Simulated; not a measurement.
Take a crystal in which Pb has been replaced by Sn on all its sites, with the cell rescaled by a rough guess (in some cases also distorted within its space group) and nothing relaxed:

```cif
data_structure
_symmetry_space_group_name_H-M 'P 1'
_symmetry_Int_Tables_number 1
_cell_length_a 3.9297
_cell_length_b 3.9297
_cell_length_c 11.0669
_cell_angle_alpha 93.583
_cell_angle_beta 93.583
_cell_angle_gamma 89.983
_cell_volume 170.23
loop_
_atom_site_label
_atom_site_type_symbol
_atom_site_fract_x
_atom_site_fract_y
_atom_site_fract_z
_atom_site_occupancy
Sn1 Sn 0.80811 0.80811 0.65650 1
Sn2 Sn 0.19189 0.19189 0.34350 1
S1 S 0.24211 0.24211 0.58628 1
S2 S 0.75789 0.75789 0.41372 1
```

The calculation used DFT PBE, scalar-relativistic, plane waves, PAW.

Cutoff 420 eV; k points 8×8×4 on the computed 4-atom cell (Γ-centred); Gaussian smearing, width 0.02 eV; no spin polarisation.

What pressure does the cell carry?

The pressure is 0.8 GPa (positive in compression), so the cell would expand.

Is it a metal on this mesh?

No: the gap is 1.47 eV, the least direct gap 1.64 eV.

What is its energy against the elements in their standard states?

-0.313 eV/atom at this unrelaxed geometry, with the elements in the same functional.

The cell holds layers, and where no dispersion correction was added their binding is poorly described.

This form isn't the usual stable structure of the compound.

Time and hardware: 3 timed runs behind this (inputs of 2 to 32 atoms) needed 6.6 to 35 s of wall time each, on 1 to 10 threads of Intel Xeon Platinum 8259CL (Skylake/Cascade Lake), where recorded. Among them: PBE single point, 35 s on one thread. Launch command of the longest: `dft run input.yaml --threads 1 --pin off --max-ram 1331MiB --backend cpu --events-out ev --progress --plain --runs-dir out`. Some hosts were shared, and the program was a development build.
